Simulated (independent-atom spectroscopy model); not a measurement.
**Sc₂CdS₄: X-ray fluorescence**

Material: Sc₂CdS₄, density 3.496 g/cm³ (from a DFT-relaxed cell). Calculated with the Sherman equation for a thick sample under monochromatic light: primary fluorescence only, ideal detector. Only a fixed set of main lines is modelled (Kα, Kβ; from Sc Lℓ, Lη, Lα, Lβ1-4,6,15, Lγ1-3; from Gd Mα and Mβ, which are rough), and Siegbahn partners within 80 eV are merged at their weighted mean. Lines under 1 keV or 0.3 % are left out.

Input settings:

```yaml
task: "xrf"
elements: ["Sc", "Cd", "S"]
counts: [2, 1, 4]
density: 3.496   # g/cm^3
photon_energy: 30.0   # keV
incidence_angle: 90   # deg
take_off_angle: 30   # deg
```

Conditions: 30 keV photons, incidence 90°, take-off 30° from the surface.

| energy (keV) | assignment | relative intensity | depth (μm) |
| --- | --- | --- | --- |
| 22.984 | Cd Kα2 | 52.5 | 88 |
| 23.174 | Cd Kα1 | 100.0 | 89 |
| 26.083 | Cd Kβ1,3 | 32.4 | 110 |
| 26.644 | Cd Kβ2 | 5.9 | 110 |

The depth is the 1/e sampling depth of each line in this geometry.

No peak is listed for Sc, S: its lines are not excited, lie outside the range or fall under the cut.
